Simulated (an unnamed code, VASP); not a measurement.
# CdTe: VASP beside the unnamed code

```
CELL_PARAMETERS angstrom
0.00000 -3.30869 -3.30869
0.00000 3.30869 -3.30869
6.61737 0.00000 0.00000
ATOMIC_POSITIONS crystal
Cd 0.54571 0.54571 0.50000
Cd 0.95429 0.95429 0.00000
Te 0.03290 0.46710 0.25000
Te 0.46710 0.03290 0.75000
```

Change from the starting cell: mode 4 frozen in at -0.302 Å and mode 5 at +0.000 Å (largest displacements).

Alike in both runs: task single point; functional PBE; k mesh 8 × 8 × 6; occupations gaussian, width 0.05 eV; no spin polarisation.

|  | VASP | unnamed code |
| --- | --- | --- |
| version | VASP 6.6.1 | unnamed code |
| potentials or method | VASP PAW PBE potentials, release 64 (Cd, Te) | scalar-relativistic, plane waves, PAW |
| plane-wave cutoff (eV) | 520 | 420 |
| valence electrons in the cell | 36 | 72 |

```csv
,VASP,unnamed code,unnamed code less VASP
gap on the k mesh at the Fermi level (eV),0.57,0.57,+0.004
least direct gap on the mesh (eV),0.57,0.57,+0.004
pressure (GPa),-0.4,-0.5,-0.10
largest component of the traceless stress (GPa),0.13,0.14,+0.007
rms of the force components (eV/Å),0.089,0.091,+0.0018
```

Atom by atom the forces differ by 0.004 eV/Å (rms over components). The functional is the same, so the differences come from potentials, cutoffs and numerics. The two sets of potentials don't hold the same shells in valence.

Caveats: spin-orbit coupling is left out, which moves the levels of the heavy elements.

Cost of the runs:

- unnamed code: 37 s of wall time on 1 thread of an Arm Neoverse V2, started by `dft run input.yaml --threads 1 --pin off --max-ram 2048MiB --backend cpu --events-out ev --progress --plain --runs-dir out`.

Each run was timed once on a shared host, so it is rough. A run may also have computed things that aren't shown. The unnamed code was a development build.
